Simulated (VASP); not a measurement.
A run of VASP 6.6.1:

Contents of INCAR:

```
PREC     = Accurate       # precision mode
ENCUT    = 520            # plane-wave cutoff, eV
EDIFF    = 1E-8           # SCF threshold, eV
ISMEAR   = -1             # smearing method
SIGMA    = 0.05           # smearing width, eV
LREAL    = False          # projectors in reciprocal space
LASPH    = True           # aspherical terms in the spheres
NELM     = 100            # most SCF steps
ALGO     = Normal         # electronic algorithm
ISIF     = 2              # what is computed and relaxed
LWAVE    = False          # write WAVECAR
LCHARG   = False          # write CHGCAR
GGA      = PE             # functional
LEFG     = True         
NBANDS   = 30             # bands
```

KPOINTS

```
Automatic mesh
0
Gamma
  10 10 10
```

POSCAR

```
SnPd3
1.0
    3.9670000000      0.0000000000      0.0000000000
    0.0000000000      3.9670000000      0.0000000000
    0.0000000000      0.0000000000      3.9670000000
Sn Pd
1 3
Direct
    0.0000000000      0.0000000000      0.0000000000
    0.5000000000      0.5000000000      0.0000000000
    0.0000000000      0.5000000000      0.5000000000
    0.5000000000      0.0000000000      0.5000000000
```

Potentials or basis: VASP PAW PBE potentials, release 64 (Sn_d, Pd).

Command:

```sh
$ cat potpaw_PBE.64/Sn_d/POTCAR potpaw_PBE.64/Pd/POTCAR > POTCAR
$ mpirun -np 1 vasp_std > vasp.out
```

Hardware: 1 thread of Intel(R) Xeon(R) Platinum 8488C (Sapphire Rapids), with other jobs on the host.

Question: How long does it take, and how much memory?

Answer: Wall time 77 s on 1 thread of Intel(R) Xeon(R) Platinum 8488C (Sapphire Rapids), on a shared host, peak memory 0.23 GiB. Counts: scf iterations 16, k points 56.
